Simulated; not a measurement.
PbO (Litharge) under changes of volume

One of the cells (19.940 Å³/atom); the others are scaled copies at fixed shape and fractional positions:

```
Pb O
1.0
     3.99000    0.00000    0.00000
     0.00000    3.99000    0.00000
     0.00000    0.00000    5.01000
Pb O
2 2
Direct
  0.50000 0.00000 0.76000
  0.00000 0.50000 0.24000
  0.50000 0.50000 0.00000
  0.00000 0.00000 0.00000
```

```yaml
Program: an electronic-structure code
Functional: PBE
Potentials_or_basis: built-in PAW
Cutoff: "420 eV (not typed: the program's choice for these potentials)"
k_mesh: 7 × 7 × 6
Occupations: fermi-dirac, width 0.05 eV
Spin: no spin polarisation
```

```tsv
volume (Å³/atom)	energy over the lowest point (meV/atom)	pressure (GPa)	gap on the mesh (eV)	largest force (eV/Å)
18.744	50.82	9.2	1.30	0.865
19.142	?	?	?	?
19.541	16.39	4.8	1.38	0.259
19.940	6.73	3.0	1.41	0.010
20.339	1.42	1.3	1.44	0.260
20.738	0.00	-0.2	1.46	0.492
21.136	2.13	-1.5	1.49	0.707
```

Task: What does the run at 19.142 Å³/atom give?

Result: Energy over the lowest point 30.91 meV/atom; pressure 6.9 GPa; gap on the mesh 1.34 eV; largest force 0.550 eV/Å.

Worked out: A Birch-Murnaghan fit of order 3 (a polynomial in V^(-2/3)) to the other rows has its minimum at 20.69 Å³/atom with B0 = V·E''(V) = 74 GPa and B' = 4.5 at fixed shape and positions, which overstates the stiffness. It gives 30.93 meV/atom at 19.142 Å³/atom, against the run's 30.91, and -dE/dV = 6.9 GPa, against 6.9. A straight line through the other rows of the gap, of slope 1.55 eV per unit of ln V, gives 1.34 eV, against the run's 1.34.

Energies are extrapolated to zero smearing.

Caveats: odd divisions of the mesh miss points on the zone boundary, where band edges often lie, so the gap on the mesh can be too wide; spin-orbit coupling is left out, which as a rule narrows the gap of such compounds by several tenths of an eV.

A mesh can miss the band edges.

Timing: 7 timed runs behind this (PBE single point; inputs of 4 atoms) took 1.4 to 1.9 s of wall time each (median 1.4 s), on 2 threads of Intel Xeon Platinum 8488C (Sapphire Rapids). Launch command: `dft run input.yaml --threads 2 --pin off --max-ram 5632MiB --backend cpu --events-out ev --progress --plain --runs-dir out`. The hosts were shared, and the program was a development build.
